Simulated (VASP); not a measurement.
# LaScO3 (LaScO3 (Pnma)) (Pnma) in VASP: notebook, part 2 of 2

VASP 6.6.1.

**3. Relaxation of cell and atoms, LDA**

This run uses another cell than the first one, of 13.37 Å³/atom, 1.051 times its volume.

Contents of INCAR:

```
SYSTEM = LaScO3
ALGO = Normal ; EDIFF = 1E-7
EDIFFG = -0.01 ; ENCUT = 600
GGA = CA ; GGA_COMPAT = .False.
IBRION = 2 ; ISIF = 3
ISMEAR = -1 ; KPAR = 4
LASPH = .True. ; LCHARG = .False.
LMAXMIX = 6 ; LREAL = .False.
LWAVE = .False. ; NELM = 200
NELMIN = 4 ; NSW = 80
PREC = Accurate ; SIGMA = 0.01
```

Contents of KPOINTS:

```
k-points
0
Gamma
  5 4 5
  0 0 0
```

Contents of POSCAR:

```
LaScO3
1.0
    5.8035308000      0.0000000000      0.0000000000
    0.0000000000      8.1022583000      0.0000000000
    0.0000000000      0.0000000000      5.6850609000
La Sc O
4 4 12
Direct
    0.9553849100      0.2500000000      0.0114613500
    0.5446150900      0.7500000000      0.5114613500
    0.4553849100      0.2500000000      0.4885386500
    0.0446150900      0.7500000000      0.9885386500
    0.5000000000      0.0000000000      0.0000000000
    0.0000000000      0.0000000000      0.5000000000
    0.0000000000      0.5000000000      0.5000000000
    0.5000000000      0.5000000000      0.0000000000
    0.5337734100      0.2500000000      0.8994801500
    0.9662265900      0.7500000000      0.3994801500
    0.0337734100      0.2500000000      0.6005198500
    0.4662265900      0.7500000000      0.1005198500
    0.2962783300      0.9464756800      0.7036204100
    0.2037216700      0.0535243200      0.2036204100
    0.7962783300      0.5535243200      0.7963795900
    0.7037216700      0.4464756800      0.2963795900
    0.7037216700      0.0535243200      0.2963795900
    0.7962783300      0.9464756800      0.7963795900
    0.2037216700      0.4464756800      0.2036204100
    0.2962783300      0.5535243200      0.7036204100
```

Potentials or basis: VASP PAW LDA potentials, release 64 (La, Sc_sv, O).

Run with:

```console
cat potpaw_LDA.64/La/POTCAR potpaw_LDA.64/Sc_sv/POTCAR potpaw_LDA.64/O/POTCAR > POTCAR
mpirun -np 4 vasp_std > vasp.out
```

OUTCAR:

```text
SYSTEM = LaScO3
   EDIFF = 1E-7
   EDIFFG = -0.01
   ENCUT = 600
   GGA = CA
   IBRION = 2
   ISIF = 3
   ISMEAR = -1
   LASPH = .True.
   LREAL = .False.
   NELM = 200
   NELMIN = 4
   NSW = 80
   PREC = Accurate

 ion  position               nearest neighbor table
   1  0.955  0.250  0.011-  11 2.38  14 2.41  19 2.41   9 2.53  17 2.70  16 2.70   5 3.33   8 3.33
                             7 3.45   6 3.45   6 3.55   7 3.55
   2  0.545  0.750  0.511-  12 2.38  13 2.41  20 2.41  10 2.53  18 2.70  15 2.70   6 3.33   7 3.33
                             5 3.45   8 3.45   5 3.55   8 3.55
   3  0.455  0.250  0.489-   9 2.38  16 2.41  17 2.41  11 2.53  14 2.70  19 2.70   6 3.33   7 3.33
                             5 3.45   8 3.45   5 3.55   8 3.55
   4  0.045  0.750  0.989-  10 2.38  15 2.41  18 2.41  12 2.53  13 2.70  20 2.70   5 3.33   8 3.33
                             7 3.45   6 3.45   6 3.55   7 3.55
   5  0.500  0.000  0.000-  13 2.10  17 2.10   9 2.11  12 2.11  14 2.12  18 2.12   1 3.33   4 3.33
                             3 3.45   2 3.45   2 3.55   3 3.55
   6  0.000  0.000  0.500-  14 2.10  18 2.10  10 2.11  11 2.11  17 2.12  13 2.12   2 3.33   3 3.33
                             1 3.45   4 3.45   1 3.55   4 3.55
   7  0.000  0.500  0.500-  15 2.10  19 2.10  10 2.11  11 2.11  16 2.12  20 2.12   2 3.33   3 3.33
                             1 3.45   4 3.45   1 3.55   4 3.55
   8  0.500  0.500  0.000-  16 2.10  20 2.10   9 2.11  12 2.11  19 2.12  15 2.12   1 3.33   4 3.33
                             3 3.45   2 3.45   2 3.55   3 3.55
   9  0.534  0.250  0.899-   5 2.11   8 2.11   3 2.38   1 2.53
  10  0.966  0.750  0.399-   6 2.11   7 2.11   4 2.38   2 2.53
  11  0.034  0.250  0.601-   6 2.11   7 2.11   1 2.38   3 2.53
  12  0.466  0.750  0.101-   5 2.11   8 2.11   2 2.38   4 2.53
  13  0.296  0.946  0.704-   5 2.10   6 2.12   2 2.41   4 2.70
  14  0.204  0.054  0.204-   6 2.10   5 2.12   1 2.41   3 2.70
  15  0.796  0.554  0.796-   7 2.10   8 2.12   4 2.41   2 2.70
  16  0.704  0.446  0.296-   8 2.10   7 2.12   3 2.41   1 2.70
  17  0.704  0.054  0.296-   5 2.10   6 2.12   3 2.41   1 2.70
  18  0.796  0.946  0.796-   6 2.10   5 2.12   4 2.41   2 2.70
  19  0.204  0.446  0.204-   7 2.10   8 2.12   1 2.41   3 2.70
  20  0.296  0.554  0.704-   8 2.10   7 2.12   2 2.41   4 2.70

  LATTYP: Found a simple orthorhombic cell.
 ALAT       =     5.6850609000
 B/A-ratio  =     1.0208388093
 C/A-ratio  =     1.4251840820

  Lattice vectors:

 A1 = (   0.0000000000,   0.0000000000,   5.6850609000)
 A2 = (   5.8035308000,   0.0000000000,   0.0000000000)
 A3 = (   0.0000000000,   8.1022583000,   0.0000000000)

Analysis of symmetry for initial positions (statically):
=====================================================================
 Subroutine PRICEL returns:
 Original cell was already a primitive cell.

 Routine SETGRP: Setting up the symmetry group for a
 simple orthorhombic supercell.

 Subroutine GETGRP returns: Found  8 space group operations
 (whereof  2 operations were pure point group operations)
 out of a pool of  8 trial point group operations.

The static configuration has the point symmetry S_2 .
 The point group associated with its full space group is D_2h.

Analysis of symmetry for dynamics (positions and initial velocities):
=====================================================================
 Subroutine PRICEL returns:
 Original cell was already a primitive cell.

 Routine SETGRP: Setting up the symmetry group for a
 simple orthorhombic supercell.

[... 138 lines left out ...]
   LASPH  =      T    aspherical Exc in radial PAW
   ENCUT  =  600.0 eV  44.10 Ry    6.64 a.u.  11.59 16.18 11.35*2*pi/ulx,y,z
   NELM   =    200;   NELMIN=  4; NELMDL= -5     # of ELM steps
   EDIFF  = 0.1E-06   stopping-criterion for ELM
   LREAL  =      F    real-space projection
   EDIFFG = -.1E-01   stopping-criterion for IOM
   NSW    =     80    number of steps for IOM
   IBRION =      2    ionic relax: 0-MD 1-quasi-New 2-CG
   NFREE  =      1    steps in history (QN), initial steepest desc. (CG)
   ISIF   =      3    stress and relaxation
   ISYM   =      2    0-nonsym 1-usesym 2-fastsym
   POTIM  = 0.5000    time-step for ionic-motion
   TEBEG  =    0.0;   TEEND  =   0.0 temperature during run
   PSTRESS=    0.0 pullay stress
   NELECT =     160.0000    total number of electrons
   NUPDOWN=      -1.0000    fix difference up-down
   EMIN   =  10.00;   EMAX   =-10.00  energy-range for DOS
   EFERMI =   0.00;   METHOD = LEGACY
   ISMEAR =    -1;   SIGMA  =   0.01  broadening in eV -4-tet -1-fermi 0-gaus
   EFERMI_NEDOS =   21; number of points for ismear=-14 and -15
   IALGO  =     38    algorithm
   IMIX   =      4    mixing-type and parameters
     AMIX     =   0.40;   BMIX     =  1.00
     AMIX_MAG =   1.60;   BMIX_MAG =  1.00
  volume/ion in A,a.u.               =      13.37        90.20
  Fermi-wavevector in a.u.,A,eV,Ry     =   1.379654  2.607169 25.897960  1.903446
  Thomas-Fermi vector in A             =   2.504604
   LORBIT       =      0    0 simple, 1 ext, 2 COOP (PROOUT), +10 PAW based schemes
   GGA     = CA    functional components
   LHFCALC =     F    Hartree Fock is set to
   AEXX    =    0.0000 exact exchange contribution
   IVDW    =     0    specifies the selected vdW correction
   LEPSILON=     F    determine dielectric tensor
   LRPA    =     F    only Hartree local field effects (RPA)
 conjugate gradient relaxation of ions
 non-spin polarized calculation
  energy-cutoff  :      600.00
  volume of cell :      267.32
 maximum number of plane-waves:      8960
 NGX is ok and might be reduce to    48
   NGX = 23   NGY = 33   NGZ = 23

--------------------------------------- Ionic step        1  -------------------------------------------

 number of electron     159.9999992 magnetization

 Free energy of the ion-electron system (eV)
  ---------------------------------------------------
  ext. energy  EPLUGINS =         0.00000000
  ---------------------------------------------------
  free energy    TOTEN  =      -190.81484686 eV

  energy without entropy =     -190.81484686  energy(sigma->0) =     -190.81484686

------------------------ aborting loop because EDIFF is reached ----------------------------------------

  FORCE on cell =-STRESS in cart. coord.  units (eV):
  Direction    XX          YY          ZZ          XY          YZ          ZX
  --------------------------------------------------------------------------------------
  -------------------------------------------------------------------------------------
  Total      -12.6588705    -12.5888664    -13.2299405      0.0000000      0.0000000      0.0000000
  in kB      -75.8703415    -75.4507754    -79.2930230      0.0000000      0.0000000      0.0000000
  external PRESSURE =     -76.8713800 kB  Pullay stress =       0.0000000 kB
[... 143 lines left out ...]
  FREE ENERGIE OF THE ION-ELECTRON SYSTEM (eV)
  ---------------------------------------------------
  free  energy   TOTEN  =      -191.1149499590 eV

  energy  without entropy=     -191.1149499590  energy(sigma->0) =     -191.11494996

[... ionic steps 4 to 7 ...]

--------------------------------------- Ionic step        8  -------------------------------------------

 number of electron     159.9999989 magnetization

------------------------ aborting loop because EDIFF is reached ----------------------------------------
[... 103 lines left out ...]
--------------------------------------- Ionic step       10  -------------------------------------------

 number of electron     159.9999990 magnetization

 Free energy of the ion-electron system (eV)
  ---------------------------------------------------
  ext. energy  EPLUGINS =         0.00000000
  ---------------------------------------------------
  free energy    TOTEN  =      -191.11778896 eV

  energy without entropy =     -191.11778896  energy(sigma->0) =     -191.11778896

 E-fermi :   5.5084     XC(G=0): -11.7740

 val. band max:        5.1894234055   @ k =   0.0000   0.0000   0.0000
 cond. band min:       9.0662901824   @ k =   0.0000   0.0000   0.0000
 fundamental gap:      3.8768667769
 Fermi energy:         5.5083974673

 k-point     1 :       0.0000    0.0000    0.0000
  band No.  band energies     occupation
      1     -40.7731      2.00000
      2     -40.7692      2.00000
      3     -40.7658      2.00000
      4     -40.7621      2.00000
      5     -24.3158      2.00000
      6     -24.2792      2.00000
[... 2269 lines left out ...]
     91      10.2858      0.00000
     92      10.3084      0.00000

 [... further k-points ...]

 [bands above 92 left out]

------------------------ aborting loop because EDIFF is reached ----------------------------------------

  FORCE on cell =-STRESS in cart. coord.  units (eV):
  Direction    XX          YY          ZZ          XY          YZ          ZX
  --------------------------------------------------------------------------------------
  -------------------------------------------------------------------------------------
  Total       -0.0384062     -0.0074824      0.0390959      0.0000000      0.0000000     -0.0000000
  in kB       -0.2410591     -0.0469639      0.2453886      0.0000000      0.0000000     -0.0000000
  external PRESSURE =      -0.0142115 kB  Pullay stress =       0.0000000 kB
[... 35 lines left out ...]
  FREE ENERGIE OF THE ION-ELECTRON SYSTEM (eV)
  ---------------------------------------------------
  free  energy   TOTEN  =      -191.1177889599 eV

  energy  without entropy=     -191.1177889599  energy(sigma->0) =     -191.11778896

 reached required accuracy - stopping structural energy minimisation
```

Wall time 36 min (4 MPI ranks of Intel Xeon 6975P-C (Granite Rapids), shared host); peak memory 0.78 GiB.

Results:

| Item | Value |
| --- | --- |
| Free energy | -191.1178 eV |
| Relaxed volume | 12.76 Å³/atom |
| Relaxed cell | a = 5.720 Å, b = 7.969 Å, c = 5.600 Å, α = 90.00°, β = 90.00°, γ = 90.00° |
| Space group after relaxing (to 0.05 Å) | Pnma (No. 62) |
| Energy gained by relaxing | 15.1 meV/atom |
| Ionic steps | 10 |
| Pressure after relaxing | 0.0 GPa |
| Largest force after relaxing | 0.009 eV/Å |
| Band gap on the k mesh | 3.88 eV, direct |

Forces on the atoms (eV/Å):
```
La  -0.005  0.000  0.007
La   0.005  0.000  0.007
La  -0.005  0.000 -0.007
La   0.005  0.000 -0.007
Sc   0.000  0.000  0.000
Sc   0.000  0.000  0.000
Sc   0.000  0.000  0.000
Sc   0.000  0.000  0.000
O   -0.008  0.000  0.001
O    0.008  0.000  0.001
O   -0.008  0.000 -0.001
O    0.008  0.000 -0.001
O    0.000  0.001 -0.004
O    0.000 -0.001 -0.004
O    0.000 -0.001  0.004
O    0.000  0.001  0.004
O    0.000 -0.001  0.004
O    0.000  0.001  0.004
O    0.000  0.001 -0.004
O    0.000 -0.001 -0.004
```

Step by step:
```
step  energy change (eV)  largest force (eV/Å)  pressure (GPa)  volume (Å³)
   1              0.0000                0.0745           -7.69       267.32
   2              0.0654                0.1822           10.05       243.27
   3             -0.3001                0.0680           -0.09       255.48
   4             -0.3001                0.0674            0.08       255.25
   5             -0.3020                0.0374            0.09       255.18
   6             -0.3024                0.0201            0.10       255.13
   7             -0.3028                0.0103           -0.12       255.44
   8             -0.3028                0.0108           -0.12       255.42
   9             -0.3029                0.0101            0.03       255.21
  10             -0.3029                0.0087            0.00       255.26
```

Final structure:
```xyz
20
Lattice="5.7199 0.0000 0.0000 0.0000 7.9688 0.0000 0.0000 0.0000 5.6002" Properties=species:S:1:pos:R:3 pbc="T T T"
La    5.4561    1.9922    0.0639
La    3.1238    5.9766    2.8640
La    2.5961    1.9922    2.7362
La    0.2638    5.9766    5.5363
Sc    2.8600    0.0000    0.0000
Sc    0.0000    0.0000    2.8001
Sc    0.0000    3.9844    2.8001
Sc    2.8600    3.9844    0.0000
O     3.0511    1.9922    5.0413
O     5.5287    5.9766    2.2412
O     0.1912    1.9922    3.3591
O     2.6688    5.9766    0.5590
O     1.6932    7.5448    3.9431
O     1.1668    0.4240    1.1430
O     4.5531    4.4084    4.4572
O     4.0267    3.5604    1.6571
O     4.0267    0.4240    1.6571
O     4.5531    7.5448    4.4572
O     1.1668    3.5604    1.1430
O     1.6932    4.4084    3.9431
```

Caveat: spin-orbit coupling is left out, which moves the levels of the heavy elements.
